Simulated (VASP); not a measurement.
# BeSe (F-43m) in VASP: a series of runs

Aim: see how the results for BeSe move with the level of theory and the settings. Levels: BEEF-vdW, vdW-DF, PBE+D2. Tasks: equation of state, density of states, Berry-phase polarisation.

All numbers are computed with VASP 6.6.1; they aren't measurements. Logs are shortened: lines on timing, memory, paths and dates and some standing lists are left out, and cuts for length are marked.

## Step 1: The structure

Symmetry: F-43m, No. 216, cubic system. The conventional cell has a = 5.070 Å, b = 5.070 Å, c = 5.070 Å, α = 90.00°, β = 90.00°, γ = 90.00°. Se (site symmetry -43m) has 4 Be at 2.20 Å as nearest neighbours. Be (site symmetry -43m) is surrounded by 4 Se at 2.20 Å.

## Step 2: Equation of state, BEEF-vdW

Input file run.py:

```python
from ase.calculators.vasp import Vasp
from ase.eos import EquationOfState
from ase.io import Trajectory
from ase.spacegroup import crystal
from ase.units import GPa

atoms = crystal(
    ['Se', 'Be'],
    basis=[[0.25, 0.25, 0.25], [0.0, 0.0, 0.0]],
    spacegroup=216,
    setting=1,
    cellpar=[5.07, 5.07, 5.07, 90.0, 90.0, 90.0],
    primitive_cell=True,
)
calc = Vasp(
    directory='calc',
    xc='beef-vdw',
    pp='PBE',
    setups='minimal',
    pp_version='54',
    prec='Accurate',
    encut=500,
    ediff=1e-07,
    ismear=-1,
    sigma=0.05,
    lreal=False,
    lasph=True,
    nelm=80,
    algo='Normal',
    isif=2,
    lwave=False,
    lcharg=False,
    kpts=[9, 9, 9],
    gamma=True,
)
atoms.calc = calc
cell = atoms.cell.copy()
volumes, energies = [], []
traj = Trajectory('eos.traj', 'w')
for x in [0.94, 0.96, 0.98, 1.0, 1.02, 1.04, 1.06]:
    atoms.set_cell(cell * x ** (1 / 3), scale_atoms=True)
    volumes.append(atoms.get_volume())
    energies.append(atoms.get_potential_energy())
    traj.write(atoms)
    print(f'{x:5.2f} {volumes[-1]:12.5f} {energies[-1]:14.6f}')

v0, e0, B = EquationOfState(volumes, energies, eos='birchmurnaghan').fit()
print(f'V0 = {v0:.4f} A^3, E0 = {e0:.6f} eV, B = {B / GPa:.2f} GPa')
```

Potentials or basis: VASP PAW PBE potentials, release 54 (Se, Be).

Started as:

```
> python run.py
```

Standard output:

```text
<dir> UserWarning: vdW has been enabled, however no location for the vdw_kernel.bindat file has been specified. Set ASE_VASP_VDW environment variable to copy the vdW kernel.
  warnings.warn(
 0.94     30.62610      -6.469890
 0.96     31.27772      -6.518942
 0.98     31.92934      -6.558277
 1.00     32.58096      -6.588741
 1.02     33.23258      -6.611125
 1.04     33.88420      -6.626136
 1.06     34.53582      -6.634422
<dir> UserWarning: The minimum volume of your fit is not in your volumes.  You may not have a minimum in your dataset!
  warnings.warn(
V0 = 35.1001 A^3, E0 = -6.636607 eV, B = 75.24 GPa
```

OUTCAR:

```text
ENCUT = 500.000000
   EDIFF = 1.00e-07
   GGA = BF
   PREC = Accurate
   ISIF = 2
   ISMEAR = -1
   NELM = 80
   LASPH = .TRUE.
   LREAL = .FALSE.

 ion  position               nearest neighbor table
   1  0.250  0.250  0.250-   2 2.24   2 2.24   2 2.24   2 2.24
   2  0.000  0.000  0.000-   1 2.24   1 2.24   1 2.24   1 2.24

  LATTYP: Found a face centered cubic cell.
 ALAT       =     5.1694370097

  Lattice vectors:

 A1 = (   0.0000000000,   2.5847185048,   2.5847185048)
 A2 = (   2.5847185048,   0.0000000000,   2.5847185048)
 A3 = (   2.5847185048,   2.5847185048,   0.0000000000)

Analysis of symmetry for initial positions (statically):
=====================================================================
 Subroutine PRICEL returns:
 Original cell was already a primitive cell.

 Routine SETGRP: Setting up the symmetry group for a
 face centered cubic supercell.

 Subroutine GETGRP returns: Found 24 space group operations
 (whereof 24 operations were pure point group operations)
 out of a pool of 48 trial point group operations.

The static configuration has the point symmetry T_d .

Analysis of symmetry for dynamics (positions and initial velocities):
=====================================================================
 Subroutine PRICEL returns:
 Original cell was already a primitive cell.

 Routine SETGRP: Setting up the symmetry group for a
 face centered cubic supercell.

 Subroutine GETGRP returns: Found 24 space group operations
 (whereof 24 operations were pure point group operations)
 out of a pool of 48 trial point group operations.

[... 132 lines left out ...]
   LRPA    =     F    only Hartree local field effects (RPA)
 non-spin polarized calculation
  energy-cutoff  :      500.00
  volume of cell :       34.54
 maximum number of plane-waves:       895
   NGX = 13   NGY = 13   NGZ = 13

 number of electron       7.9999999 magnetization

 Free energy of the ion-electron system (eV)
  ---------------------------------------------------
  ext. energy  EPLUGINS =         0.00000000
  ---------------------------------------------------
  free energy    TOTEN  =        -6.63442184 eV

  energy without entropy =       -6.63442184  energy(sigma->0) =       -6.63442184

 E-fermi :   3.9705     XC(G=0):  -9.4405

 val. band max:        3.0236673577   @ k =   0.0000   0.0000   0.0000
 cond. band min:       5.9653919205   @ k =   0.4444   0.4444   0.0000
 fundamental gap:      2.9417245628
 Fermi energy:         3.9704789730

 k-point     1 :       0.0000    0.0000    0.0000
  band No.  band energies     occupation
      1     -10.6505      2.00000
      2       3.0237      2.00000
      3       3.0237      2.00000
      4       3.0237      2.00000
      5       7.4439      0.00000
      6       8.1620      0.00000
      7       8.1620      0.00000
      8       8.1620      0.00000
[... 243 lines left out ...]
 k-point    24 :       0.4444    0.4444    0.0000
  band No.  band energies     occupation
      1      -8.9977      2.00000
      2      -1.7883      2.00000
      3       0.5239      2.00000
      4       0.5239      2.00000
      5       5.9654      0.00000
      6       7.4398      0.00000
      7      14.3711      0.00000
      8      14.3711      0.00000

 [... further k-points ...]

------------------------ aborting loop because EDIFF is reached ----------------------------------------

  FORCE on cell =-STRESS in cart. coord.  units (eV):
  Direction    XX          YY          ZZ          XY          YZ          ZX
  --------------------------------------------------------------------------------------
  -------------------------------------------------------------------------------------
  Total        0.2720323      0.2720323      0.2720323      0.0000000      0.0000000      0.0000000
  in kB       12.6200583     12.6200583     12.6200583      0.0000000      0.0000000      0.0000000
  external PRESSURE =      12.6200583 kB  Pullay stress =       0.0000000 kB

 VOLUME and BASIS-vectors are now :
 -----------------------------------------------------------------------------
  energy-cutoff  :      500.00
  volume of cell :       34.54
      direct lattice vectors                 reciprocal lattice vectors
     0.000000000  2.584718505  2.584718505    -0.193444663  0.193444663  0.193444663
     2.584718505  0.000000000  2.584718505     0.193444663 -0.193444663  0.193444663
     2.584718505  2.584718505  0.000000000     0.193444663  0.193444663 -0.193444663

 POSITION                                       TOTAL-FORCE (eV/Angst)
 -----------------------------------------------------------------------------------
      1.29236      1.29236      1.29236        -0.000000     -0.000000     -0.000000
      0.00000      0.00000      0.00000         0.000000      0.000000      0.000000
 -----------------------------------------------------------------------------------
    total drift:                                0.000000      0.000000      0.000000

  FREE ENERGIE OF THE ION-ELECTRON SYSTEM (eV)
  ---------------------------------------------------
  free  energy   TOTEN  =        -6.6344218367 eV

  energy  without entropy=       -6.6344218366  energy(sigma->0) =       -6.63442184

Total vdW correction in eV:      1.0825256
```

INCAR:

```text
ENCUT = 500.000000
SIGMA = 0.050000
ZAB_VDW = -1.886700
EDIFF = 1.00e-07
ALGO = Normal
GGA = BF
PREC = Accurate
ISIF = 2
ISMEAR = -1
NELM = 80
LASPH = .TRUE.
LCHARG = .FALSE.
LUSE_VDW = .TRUE.
LWAVE = .FALSE.
LREAL = .FALSE.
```

Run time: 2.9 min. Hardware: 1 thread of AMD EPYC 9R45 (Zen 5), shared host; peak memory 0.28 GiB.

Results:

```yaml
Equilibrium_volume: "17.55 Å³/atom (rough: see the caveat)"
Bulk_modulus: 75 GPa (rough)
```

Energy against volume, from the lowest point:
```tsv
volume (Å³/atom)	energy (meV/atom)
15.313	82.27
15.639	57.74
15.965	38.07
16.290	22.84
16.616	11.65
16.942	4.14
17.268	0.00
```

Caveat: the minimum lies near or beyond the end of the volumes run; the PAW data sets were made with another functional, which shifts forces and pressure a little.

## Step 3: Density of states, vdW-DF, spin-orbit coupling, no magnetisation (volume scaled by 1.25)

Input file run.py:

```python
from ase import Atoms
from ase.calculators.vasp import Vasp
from ase.dft.dos import DOS

atoms = Atoms(
    ['Se', 'Be'],
    cell=[[0.0, 2.7307459696, 2.7307459696], [2.7307459696, 0.0, 2.7307459696], [2.7307459696, 2.7307459696, 0.0]],
    scaled_positions=[[0.75, 0.75, 0.75], [0.0, 0.0, 0.0]],
    pbc=True,
)
calc = Vasp(
    directory='calc',
    xc='vdw-df',
    pp='PBE',
    setups='recommended',
    prec='Accurate',
    encut=520,
    ediff=1e-06,
    ismear=-5,
    sigma=0.05,
    lreal=False,
    lasph=True,
    nelm=80,
    algo='Normal',
    isif=2,
    lwave=False,
    lcharg=False,
    lorbit=11,
    lsorbit=True,
    gga_compat=False,
    imix=1,
    amix=0.1,
    kpts=[7, 7, 7],
    gamma=True,
)
atoms.calc = calc

print('energy (eV):', atoms.get_potential_energy())
print('free energy (eV):', atoms.get_potential_energy(force_consistent=True))
print('forces (eV/A):')
print(atoms.get_forces())
print('stress (eV/A^3, Voigt):', atoms.get_stress())
print('Fermi level (eV):', calc.get_fermi_level())
dos = DOS(calc, width=0.05, window=(-10, 10), npts=201)
print('E - E_F (eV), DOS (1/eV)')
for e, g in zip(dos.get_energies(), dos.get_dos()):
    print(f'{e:8.3f} {g:10.4f}')
```

Potentials or basis: VASP PAW PBE potentials, release 64 (Se, Be).

Started as:

```
> python run.py
```

Standard output:

```text
<dir> UserWarning: vdW has been enabled, however no location for the vdw_kernel.bindat file has been specified. Set ASE_VASP_VDW environment variable to copy the vdW kernel.
  warnings.warn(
energy (eV): -6.00844445
free energy (eV): -6.00844445
forces (eV/A):
[[ 1.e-08  1.e-08  1.e-08]
 [-1.e-08 -1.e-08 -1.e-08]]
stress (eV/A^3, Voigt): [4.22194513e-02 4.22194513e-02 4.22194513e-02 1.65961728e-08
 1.67834180e-08 1.65961728e-08]
Fermi level (eV): 1.97087979
E - E_F (eV), DOS (1/eV)
 -10.000     0.0000
  -9.900     0.0000
  -9.800     0.0000
  -9.700     0.0000
  -9.600     0.0000
  -9.500     0.0000
[... 193 lines left out ...]
   9.900     0.7849
  10.000     0.9216
```

INCAR:

```text
AGGAC = 0.000000
AMIX = 0.100000
ENCUT = 520.000000
SIGMA = 0.050000
EDIFF = 1.00e-06
ALGO = Normal
GGA = RE
PREC = Accurate
IMIX = 1
ISIF = 2
ISMEAR = -5
LORBIT = 11
NELM = 80
LASPH = .TRUE.
LCHARG = .FALSE.
LUSE_VDW = .TRUE.
LWAVE = .FALSE.
LSORBIT = .TRUE.
GGA_COMPAT = .FALSE.
LREAL = .FALSE.
```

Run time: 12 min. Hardware: 1 thread of AMD EPYC 9R45 (Zen 5), shared host; peak memory 0.57 GiB.

What came out:

```
Free energy                                           : -6.0084 eV
Pressure                                              : -6.8 GPa
Valence electrons inside the program's atomic spheres : Se 3.90; Be 0.80
```

Caveat: the PAW data sets were made with another functional, which shifts forces and pressure a little.

## Step 4: Berry-phase polarisation, PBE+D2

Input file INCAR:

```
PREC = Accurate
ENCUT = 520
EDIFF = 1E-6
ISMEAR = -1
SIGMA = 0.05
LREAL = False
LASPH = True
NELM = 100
ALGO = Normal
ISIF = 2
LWAVE = False
LCHARG = False
GGA = PE
IVDW = 1
LCALCPOL = True
```

Input file KPOINTS:

```
Automatic mesh
0
Gamma
  9 9 9
```

Input file POSCAR:

```
BeSe
1.0
    0.0000000000      2.5350000000      2.5350000000
    2.5350000000      0.0000000000      2.5350000000
    2.5350000000      2.5350000000      0.0000000000
Se Be
1 1
Direct
    0.7500000000      0.7500000000      0.7500000000
    0.0000000000      0.0000000000      0.0000000000
```

Potentials or basis: VASP PAW PBE potentials, release 64 (Se, Be).

Started as:

```
> cat potpaw_PBE.64/Se/POTCAR potpaw_PBE.64/Be/POTCAR > POTCAR
> mpirun -np 1 vasp_std > vasp.out
```

OUTCAR:

```text
PREC = Accurate
   ENCUT = 520
   EDIFF = 1E-6
   ISMEAR = -1
   LREAL = False
   LASPH = True
   NELM = 100
   ISIF = 2
   GGA = PE
   IVDW = 1
  IVDW =   1

 ion  position               nearest neighbor table
   1  0.750  0.750  0.750-   2 2.20   2 2.20   2 2.20   2 2.20
   2  0.000  0.000  0.000-   1 2.20   1 2.20   1 2.20   1 2.20

  LATTYP: Found a face centered cubic cell.
 ALAT       =     5.0700000000

  Lattice vectors:

 A1 = (   0.0000000000,   2.5350000000,   2.5350000000)
[... 456 lines left out ...]

  DFT-D2 method for vdW energy calculation

  Number of pair interactions contributing to vdW energy:   48088

  Edisp (eV):   -0.36826

  FORCE on cell =-STRESS in cart. coord.  units (eV):
  Direction    XX          YY          ZZ          XY          YZ          ZX
  --------------------------------------------------------------------------------------
  -------------------------------------------------------------------------------------
  Total       0.87699     0.87699     0.87699     0.00000     0.00000    -0.00000
  in kB      43.12614    43.12614    43.12614     0.00000     0.00000    -0.00000
  external pressure =       43.13 kB  Pullay stress =        0.00 kB

 VOLUME and BASIS-vectors are now :
 -----------------------------------------------------------------------------
  energy-cutoff  :      520.00
  volume of cell :       32.58
      direct lattice vectors                 reciprocal lattice vectors
     0.000000000  2.535000000  2.535000000    -0.197238659  0.197238659  0.197238659
     2.535000000  0.000000000  2.535000000     0.197238659 -0.197238659  0.197238659
     2.535000000  2.535000000  0.000000000     0.197238659  0.197238659 -0.197238659

 POSITION                                       TOTAL-FORCE (eV/Angst)
 -----------------------------------------------------------------------------------
      3.80250      3.80250      3.80250        -0.000000      0.000000      0.000000
      0.00000      0.00000      0.00000         0.000000     -0.000000     -0.000000
 -----------------------------------------------------------------------------------
    total drift:                               -0.000000     -0.000000     -0.000000

  FREE ENERGIE OF THE ION-ELECTRON SYSTEM (eV)
  ---------------------------------------------------
  free  energy   TOTEN  =        -9.1912520679 eV

  energy  without entropy=       -9.1912520679  energy(sigma->0) =       -9.19125207
```

OSZICAR:

```text
N       E                     dE             d eps       ncg     rms          rms(c)
DAV:   1     0.199868601331E+02    0.19987E+02   -0.38174E+03   560   0.830E+02
DAV:   2    -0.836056178543E+01   -0.28347E+02   -0.27373E+02   840   0.118E+02
DAV:   3    -0.896740280904E+01   -0.60684E+00   -0.60684E+00   664   0.224E+01
DAV:   4    -0.896893301922E+01   -0.15302E-02   -0.15302E-02   888   0.124E+00
DAV:   5    -0.896893335402E+01   -0.33480E-06   -0.33480E-06   664   0.160E-02    0.359E+00
DAV:   6    -0.886236715469E+01    0.10657E+00   -0.71102E-02   640   0.178E+00    0.223E+00
DAV:   7    -0.882180420072E+01    0.40563E-01   -0.12324E-01   792   0.230E+00    0.267E-01
DAV:   8    -0.882289558431E+01   -0.10914E-02   -0.23861E-03   568   0.414E-01    0.293E-02
DAV:   9    -0.882297026468E+01   -0.74680E-04   -0.55523E-05   824   0.636E-02    0.255E-02
DAV:  10    -0.882298789012E+01   -0.17625E-04   -0.23574E-05   600   0.405E-02    0.314E-03
DAV:  11    -0.882298821998E+01   -0.32986E-06   -0.56423E-07   784   0.606E-03
   1 F= -.91912521E+01 E0= -.91912521E+01  d E =-.400135E-10
```

stdout:

```text
POSCAR found type information on POSCAR SeBe
 POSCAR found :  2 types and       2 ions
 scaLAPACK will be used
 LDA part: xc-table for (Slater+PW92), standard interpolation
 POSCAR, INCAR and KPOINTS ok, starting setup
 FFT: planning ... GRIDC
 FFT: planning ... GRID_SOFT
 FFT: planning ... GRID
 WAVECAR not read
 entering main loop
 p_tot=( -0.761E+01 -0.761E+01 -0.761E+01 )
```

Run time: 28 s. Hardware: 1 thread of AMD EPYC 9R45 (Zen 5), shared host; peak memory 0.16 GiB.

Results:

```
Dispersion energy per atom : -0.184 eV
```

Dipole moments of the cell (e·Å, modulo the quantum): ionic -7.605, -7.605, -7.605; electronic -0.005, -0.005, -0.005

## Step 5: The reference run

An earlier run on the cell as given: functional PBE; potentials or basis VASP PAW PBE potentials, release 64 (Se, Be); cutoff 520 eV; k mesh 9 × 9 × 9; occupations fermi-dirac, width 0.05 eV; no spin polarisation.

* Pressure: 5.6 GPa
* Band gap on the k mesh: 2.61 eV, indirect (least direct gap 4.69 eV)

## Step 6: Summary

| task | level | potentials or basis | spin | cell | k mesh | cutoff (eV) | smearing | other keys | pressure (GPa) |
| --- | --- | --- | --- | --- | --- | --- | --- | --- | --- |
| equation of state | BEEF-vdW | VASP PAW PBE potentials, release 54 (Se, Be) | off | as given | 9 × 9 × 9 | 500 | fermi-dirac 0.05 eV | - | - |
| density of states | vdW-DF | VASP PAW PBE potentials, release 64 (Se, Be) | SOC, no magnetisation | volume scaled by 1.25 | 7 × 7 × 7 | 520 | tetrahedron | IMIX = 1; AMIX = 0.1 | -6.8 |
| Berry-phase polarisation | PBE+D2 | VASP PAW PBE potentials, release 64 (Se, Be) | off | as given | 9 × 9 × 9 | 520 | fermi-dirac 0.05 eV | - | - |
| single point | PBE | VASP PAW PBE potentials, release 64 (Se, Be) | off | as given | 9 × 9 × 9 | 520 | fermi-dirac 0.05 eV | - | 5.6 |

Caveats: the PAW data sets were made with another functional, which shifts forces and pressure a little (some runs); the minimum lies near or beyond the end of the volumes run (some runs); an odd mesh through Γ misses points on the zone boundary, where band edges often lie (some runs).

Absolute energies hang on the potentials; compare differences alone.
